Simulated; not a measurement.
Write the native input for the program that does the following.

```yaml
Task: relaxation of cell and atoms
Functional: revPBE
Potentials_or_basis: built-in PAW
Cutoff: "420 eV (not typed: the program's choice for these potentials)"
k_mesh: 9 × 9 × 5
Occupations: fermi-dirac, width 0.05 eV
Spin: no spin polarisation
```

TiSe2:

```
Se Ti
1.0
     3.53600    0.00000    0.00000
    -1.76800    3.06227    0.00000
     0.00000    0.00000    6.00400
Se Ti
2 1
Direct
  0.66667 0.33333 0.74480
  0.33333 0.66667 0.25520
  0.00000 0.00000 0.00000
```

One way to write it, as run:

input.yaml

```yaml
crystal:
  lattice:
    - [3.536, 0.0, 0.0]
    - [-1.768, 3.0622658278, 0.0]
    - [0.0, 0.0, 6.004]
  atoms:
    - { symbol: Se, position: [0.6666666667, 0.3333333333, 0.7448] }
    - { symbol: Se, position: [0.3333333333, 0.6666666667, 0.2552] }
    - { symbol: Ti, position: [0.0, 0.0, 0.0] }
hamiltonian:
  xc: revpbe
  pseudopotentials: { kind: paw }
kpoints:
  mp_grid: { grid: [9, 9, 5] }
scf:
  occupations: { method: fermi_dirac, width: 0.05 }
output:
  forces: true
  stress: true
relax:
  f_tol: 0.01
  max_steps: 40
  cell: { stress_tol: 0.05 }
```

Potentials or basis: built-in PAW.

The run is started by

```sh
$ dft run input.yaml --threads 2 --pin off --max-ram 5120MiB --backend cpu --events-out ev --progress --plain --runs-dir out
```

Results of the run:

```json
{
 "Relaxed volume": "31.40 Å³/atom",
 "Relaxed cell": "a = 3.575 Å, b = 3.575 Å, c = 8.511 Å, α = 90.00°, β = 90.00°, γ = 120.00°",
 "Space group after relaxing (to 0.05 Å)": "P-3m1 (No. 164)",
 "Energy gained by relaxing": "47.7 meV/atom",
 "Ionic steps": "19",
 "Pressure after relaxing": "0.0 GPa"
}
```

Caveat: the volume moved by over 15 %; the plane-wave basis is chosen anew once the cell has moved, so the energies of steps on either side of that aren't comparable; this functional lacks dispersion, which binds the layers, so the pressure and a relaxed spacing across them are unreliable, and here the layers came unbound; the volume moved by +45 % from the deposited cell, more than functionals usually miss; the PAW data sets come from PBE, with cores solved anew for the run's functional, which leaves a small shift of forces and pressure.

Run time: 33 s on 2 threads of Intel(R) Xeon(R) 6975P-C (Granite Rapids), with other jobs on the host, peak memory 0.5 GiB.
